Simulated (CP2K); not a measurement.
**TiRh under changes of volume**

One of the cells (15.116 Å³/atom); the others are scaled copies at fixed shape and fractional positions:

```
Rh Ti
1.0
     3.11520    0.00000    0.00000
     0.00000    3.11520    0.00000
     0.00000    0.00000    3.11520
Rh Ti
1 1
Direct
  0.00000 0.00000 0.00000
  0.50000 0.50000 0.50000
```

The cell comes from a database or a generator and needn't be the stable form of this composition.

| Quantity | Value |
| --- | --- |
| Program | CP2K 2026.2 |
| Functional | LDA |
| Potentials or basis | GTH_POTENTIALS Rh GTH-PADE-q17, Ti GTH-PADE-q12; TZVP-MOLOPT-PBE-GTH basis |
| Density cutoff | 6123 eV |
| k mesh | 9 × 9 × 9 |
| Occupations | fermi-dirac, width 0.05 eV |
| Spin | no spin polarisation |

| volume (Å³/atom) | energy over the lowest point (meV/atom) | pressure (GPa) |
| --- | --- | --- |
| 14.209 | 0.00 | -4.0 |
| 14.511 | 11.48 | -8.1 |
| 14.813 | ? | ? |
| 15.116 | 55.26 | -14.9 |
| 15.418 | 86.14 | -17.7 |
| 15.720 | 122.17 | -20.3 |
| 16.023 | 162.78 | -22.6 |

Question: What does the run at 14.813 Å³/atom give?

Answer: Energy over the lowest point 30.14 meV/atom; pressure -11.7 GPa.

Worked out: A Birch-Murnaghan fit of order 3 (a polynomial in V^(-2/3)) to the other rows has its minimum at 13.94 Å³/atom, just outside them, with B0 = V·E''(V) = 219 GPa and B' = 4.3. It gives 30.11 meV/atom at 14.813 Å³/atom, against the run's 30.14, and -dE/dV = -11.7 GPa, against -11.7.

Energies are extrapolated to zero smearing.

Caveats: the basis of atomic orbitals isn't converged, which shifts pressures, moduli and gaps.

Cost: 7 timed runs behind this (LDA single point; inputs of 2 atoms) took 83 s to 2 min of wall time each (median 1.8 min), on one thread of Arm Neoverse V1. Launch command: `OMP_NUM_THREADS=1 cp2k.psmp -i tirh_eos.inp -o tirh_eos.out`. The hosts were shared with other jobs.
